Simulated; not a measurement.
**LaIr2Si2 (I4/mmm): equation of state**

An exercise on one series of results from a longer session: the logs are not shown, and one member is left open.

Computed with an electronic-structure code (DFT r²SCAN, scalar-relativistic, plane waves, PAW, unless a step's input says otherwise).

## The structure to begin with

The structure is tetragonal, space group I4/mmm (No. 139). The conventional cell has a = 4.128 Å, b = 4.128 Å, c = 10.365 Å, α = 90.00°, β = 90.00°, γ = 90.00°. La (site symmetry 4/mmm) is surrounded by 8 Si at 3.21 Å and 8 Ir at 3.31 Å. Around Si (site symmetry 4mm) lie 4 Ir at 2.41 Å and 1 Si at 2.69 Å and 4 La at 3.21 Å. Ir (site symmetry -4m2) is surrounded by 4 Si at 2.41 Å.

Coordinates:

```cif
data_structure
_symmetry_space_group_name_H-M 'P 1'
_symmetry_Int_Tables_number 1
_cell_length_a 5.9478
_cell_length_b 5.9478
_cell_length_c 5.9478
_cell_angle_alpha 139.394
_cell_angle_beta 139.394
_cell_angle_gamma 58.774
_cell_volume 88.29
loop_
_atom_site_label
_atom_site_type_symbol
_atom_site_fract_x
_atom_site_fract_y
_atom_site_fract_z
_atom_site_occupancy
La1 La 0.00000 0.00000 0.00000 1
Si1 Si 0.37038 0.37038 0.00000 1
Si2 Si 0.62962 0.62962 0.00000 1
Ir1 Ir 0.75000 0.25000 0.50000 1
Ir2 Ir 0.25000 0.75000 0.50000 1
```

An earlier run at r²SCAN left this cell at 17.659 Å³/atom and -0.02 GPa (14×14×14 mesh).

Volume factors to run: 0.980, 1.020, 0.960, 1.040.

The first run:

Contents of input.yaml:

```yaml
crystal:
  lattice:
    - [-2.0499472661, 2.0499472661, 5.1477226043]
    - [2.0499472661, -2.0499472661, 5.1477226043]
    - [2.0499472661, 2.0499472661, -5.1477226043]
  atoms:
    - { symbol: La, position: [0.0, 0.0, 0.0] }
    - { symbol: Si, position: [0.3703809801, 0.3703809801, 0.0] }
    - { symbol: Si, position: [0.6296190199, 0.6296190199, 0.0] }
    - { symbol: Ir, position: [0.75, 0.25, 0.5] }
    - { symbol: Ir, position: [0.25, 0.75, 0.5] }
basis:
  ecutwfc: 500
  ecutrho_ratio: 4
kpoints:
  mp_grid: { grid: [14, 14, 14] }
hamiltonian:
  xc: r2scan
scf:
  occupations: { method: gaussian, width: 0.05 }
output:
  forces: true
  stress: true
  eigenvalues: true
relax:
  f_tol: 0.01
  max_steps: 40
  cell: { stress_tol: 0.1, fix: [volume] }
```

Command:

```bash
$ dft run input.yaml --threads 2 --pin off --max-ram 5120MiB --backend cpu --events-out ev --progress --plain --runs-dir out
```

Steps of the session up to this table: Scaling the volume by 0.980; At 1.020 of the relaxed volume; Scaling the volume by 0.960; Volume × 1.040.

One table of the session follows, with a row left open; its other results are not shown here.

It belongs to the step «Energy and pressure against volume». 

| volume (Å³/atom) | energy (meV/atom) | pressure (GPa) |
| --- | --- | --- |
| 16.953 | 14.59 | 6.88 |
| 17.306 | 3.49 | 3.22 |
| 17.659 | 0.00 | -0.02 |
| 18.012 | ? | ? |
| 18.365 | 11.92 | -5.11 |

Q: Estimate the row for volume (Å³/atom) = 18.012 from the others.

Worked estimate for «energy (meV/atom)». A straight line through the neighbours (17.659, 0.00) and (18.365, 11.92) gives 0.00 + (11.92 − 0.00) × (18.012 − 17.659) / (18.365 − 17.659) = 5.96; a parabola fitted to 3 rows on both sides gives 2.81.

The run gave: energy (meV/atom): 3.14; pressure (GPa): -2.76. In «energy (meV/atom)» the line misses by +2.82 and the parabola by -0.33.

Wall-clock times with 5 atoms in the input, where recorded: r2SCAN single point, 3.2 min; r2SCAN fixed-volume relaxation (4 runs), 3.1 to 3.3 min each. They ran on 2 threads of Arm Neoverse V2. This isn't a like-for-like benchmark. The hosts were shared with other jobs. The program was a development build.
